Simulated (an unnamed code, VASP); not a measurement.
## One calculation of BeS, two programs

```xyz
2
Lattice="0.0248 2.5442 2.5576 2.5608 0.0125 2.5699 2.5371 2.5328 0.0362" Properties=species:S:1:pos:R:3 pbc="T T T"
Be    0.0341    0.0460   -0.0247
S     3.8079    3.7711    3.8975
```

Alike in both runs: task single point; functional PBE; k mesh 8 × 8 × 8; occupations gaussian, width 0.02 eV; no spin polarisation.

|  | VASP | unnamed code |
| --- | --- | --- |
| version | VASP 6.6.1 | unnamed code |
| potentials or method | VASP PAW PBE potentials, release 64 (Be, S) | scalar-relativistic, plane waves, PAW |
| plane-wave cutoff (eV) | 520 | 420 |
| valence electrons in the cell | 8 | 8 |

```tsv
	VASP	unnamed code	unnamed code less VASP
gap on the k mesh at the Fermi level (eV)	3.14	3.13	-0.005
least direct gap on the mesh (eV)	4.50	4.50	-0.002
pressure (GPa)	-7.9	-7.9	0.00
largest component of the traceless stress (GPa)	1.96	1.95	-0.010
rms of the force components (eV/Å)	0.530	0.530	+0.0004
```

Atom by atom the forces differ by 0.001 eV/Å (rms over components). The functional is the same, so the differences come from potentials, cutoffs and numerics.

A k mesh can miss the band edges.

How long it took:

- unnamed code: 16 s of wall time on 1 thread (processor not recorded), started by `dft run input.yaml --threads 1 --pin off --max-ram 1331MiB --backend cpu --events-out ev --progress --plain --runs-dir out`.

Each run was timed once on a host shared with other jobs, which can slow it. A time includes anything else that the run computed. The unnamed code was a development build. These times show the scale of the cost.
